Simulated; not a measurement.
# Which way does SiO2 + SnSe2 ⇌ SiSe2 + SnO2 run?

Plane-wave DFT with scalar-relativistic PAW potentials, cutoff 420 eV, Γ-centred meshes chosen by cell and gap, Gaussian smearing with energies taken to zero width. Every cell was relaxed (cell and atoms) in a run of its own, within the symmetry of its start. Functional: PBE.

Total energies hold large constants for each element; a whole number of eV per atom of each element is taken off below, which cancels in a balanced reaction.

```csv
compound,lowest structure computed,structures tried,V (Å³/atom),gap on mesh (eV),"E (eV per formula unit, common shift removed)"
SiO2,I-42d,14,15.52,5.74,-8.1047
SnSe2,P-3m1,6,30.17,0.70,-1.3974
SiSe2,Ibam,6,36.79,2.26,-1.3455
SnO2,P4_2/mnm,10,12.58,0.68,-4.9846
```

Problem. Work out the reaction energy at 0 K.

Solution. ΔE = E(SiSe2) + E(SnO2) − E(SiO2) − E(SnSe2) = 3.172 eV, or 306 kJ per mole of reaction (529 meV/atom). The left side is lower: Si takes O and Sn takes Se. All four are computed as solids; where they are solids at ordinary conditions entropy changes little. A lower structure that wasn't tried would shift the value, and mixed crystals may lie lower than either side. This functional puts SiO2 lowest in I-42d, which isn't its usual phase at room temperature.

Each cell of SiSe2, SnSe2 holds layers, chains or molecules, and where no dispersion correction was added their binding is poorly described.

Timing: 4 timed runs behind this (PBE cell relaxation; inputs of 3 to 6 atoms) took 15 s to 9.5 min of wall time each, on 1 to 4 threads of Arm Neoverse V1 or Intel Xeon Platinum 8375C (Ice Lake). Launch command of the longest: `dft run input.yaml --threads 1 --pin off --max-ram 2560MiB --backend cpu --events-out ev --progress --plain --runs-dir out`. The hosts were shared with other jobs. The program was a development build.
